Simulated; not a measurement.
## MnAl: strain energy, fitted

MnAl, P4/mmm, a = 2.733 Å, c = 3.409 Å. The structure is a Materials Project entry; whether it is the stable form wasn't checked. The program: PBEsol, PAW, 420 eV, Γ-centred 16×16×12 mesh on 2 atoms, Gaussian smearing 0.10 eV; collinear spin, largest moment 2.2 μB. Series: equal strain along all axes, cell held, atoms fixed by symmetry; x is the strain in per cent. y is the free energy over the unstrained cell, V0 = 12.731 Å³/atom.

| x (%) | y (meV/atom) |
| --- | --- |
| -3.0 | ? |
| -2.0 | 22.96 |
| -1.0 | 5.53 |
| 0.0 | 0.00 |
| 1.0 | 5.14 |
| 2.0 | 19.85 |
| 3.0 | 43.15 |

Problem. Fit y = c2 x² + c3 x³ to the other rows, turn c2 into a modulus, and predict the missing energy.

Solution. Least squares on the rows shown. y = 5.3575 x² − 0.18871 x³. In eV per unit strain² c2 is 53.58; the stiffness is B for this strain (E = 9/2 B V0 ε², shape held): 2 × 53.58 × 160.2 / (9 × 12.731) = 150 GPa. At x = -3.0 the fit asked for gives 53.31 meV/atom. The run gave 53.52 meV/atom, so the fit is 0.21 meV/atom too low, 0.39 % of the span of the series, against an rms of 0.04 meV/atom on the fitted rows. The row lies outside the fitted range. With a term in x⁴ added, a fit to the same known rows predicts 53.65 meV/atom, a smaller miss on the other side.

Only parallel moments were tried here.

Run times: 7 of the runs behind this (PBEsol single point; inputs of 2 atoms) took 17 to 37 s of wall time each (median 30 s), on one thread (processor not recorded). The program was a development build.
